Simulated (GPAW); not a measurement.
Runs of GPAW 26.7.0 on TiAl3. The structure is cubic, space group Pm-3m (No. 221). Conventional cell: a = 3.956 Å, b = 3.956 Å, c = 3.956 Å, α = 90.00°, β = 90.00°, γ = 90.00°. Ti (site symmetry m-3m) is surrounded by 12 Al at 2.80 Å. Al (site symmetry 4/mmm) has 4 Ti at 2.80 Å and 8 Al at 2.80 Å as nearest neighbours. The cell comes from a database or a generator and needn't be the stable form of this composition.

```tsv
level	gap on the mesh (eV)	pressure (GPa)	relaxed volume (Å³/atom)
PBEsol	none	0.0	15.41
PBEsol+D3(BJ)	none	0.2	(a)
PBEsol+D3	none	0.1	15.01
PBEsol+D4	none	0.1	15.14
PBEsol+D3(BJ)+ATM	none	0.2	(b)
```

Alike in all rows: task relaxation of cell and atoms; potentials or basis PAW data sets generated in the run's folder for this functional, pw; no spin polarisation; cell relaxed; k mesh 7 × 7 × 7; cutoff (eV) 600; smearing fermi-dirac 0.05 eV.

Task: Estimate the missing entries.

Result: (a) 14.80; (b) 14.89.

Caveats: the real-space grid changes only in steps as the cell moves; pairwise dispersion overbinds metals, which lowers pressure and volume (some runs).

A gap of «none» marks a metal or a gap under the smearing width.

Run times: 5 timed runs behind this (inputs of 4 atoms) took 41 to 46 s of wall time each (median 45 s), on one thread of Arm Neoverse V2. Of these: PBEsol cell relaxation, 41 s; PBEsol+D4 cell relaxation, 46 s. The times give a sense of scale, and aren't a controlled comparison. The hosts were shared with other jobs.
